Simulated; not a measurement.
SnI2: computed properties

Method: DFT PBEsol, scalar-relativistic, plane waves, PAW.

Settings: cutoff 420 eV, Γ-centred mesh 6×4×4 on the computed 9-atom cell, Gaussian smearing of 0.02 eV; no spin polarisation.

The structure is relaxed at this level of theory with its symmetry kept.

```cif
data_structure
_symmetry_space_group_name_H-M 'C2/m'
_symmetry_Int_Tables_number 12
_cell_length_a 14.1776
_cell_length_b 4.3897
_cell_length_c 10.7972
_cell_angle_alpha 90.000
_cell_angle_beta 92.379
_cell_angle_gamma 90.000
_cell_volume 671.38
loop_
_atom_site_label
_atom_site_type_symbol
_atom_site_symmetry_multiplicity
_atom_site_Wyckoff_symbol
_atom_site_fract_x
_atom_site_fract_y
_atom_site_fract_z
_atom_site_occupancy
Sn1 Sn 2 a 0.00000 0.00000 0.00000 1
Sn2 Sn 4 i 0.26239 0.00000 0.30490 1
I1 I 4 i 0.08134 0.00000 0.73208 1
I2 I 4 i 0.36042 0.00000 0.55996 1
I3 I 4 i 0.35182 0.00000 0.91962 1
```

(1) Formation energy from the elements' standard states (uncorrected)?

(2) Kohn–Sham band gap?

(3) Löwdin character of the top 1 eV of the valence band?

(4) Löwdin character of the lowest 1 eV of the conduction band?

(5) Electron masses at the edge by Cartesian direction of the standard setting (m_e; degenerate bands sorted by energy; no spin-orbit coupling)?

(6) Hole masses at the edge by Cartesian direction of the standard setting (m_e; degenerate bands sorted by energy; no spin-orbit coupling)?

(7) Bader charges (e)?

Spin-orbit coupling is left out, which matters for the bands of heavy elements.

Answers

(1) -0.479 eV/atom.

(2) 1.51 eV, indirect from (0.214, -0.104, -0.500) to T2.

(3) I 5p 82 %, Sn 5s 13 %.

(4) Sn 5p 70 %, I 5p 20 %, unprojected 5 %.

(5) x: 0.42; y: 0.19; z: 0.70.

(6) x: 0.67; y: 0.40; z: 0.66.

(7) Sn (1 in the cell) 0.89, Sn (2 in the cell) 0.90, I (2 in the cell) -0.45, I (2 in the cell) -0.41, I (2 in the cell) -0.49.

Cost: 3 runs of about 21 core-minutes in all, on Arm Neoverse V1 (shared hosts).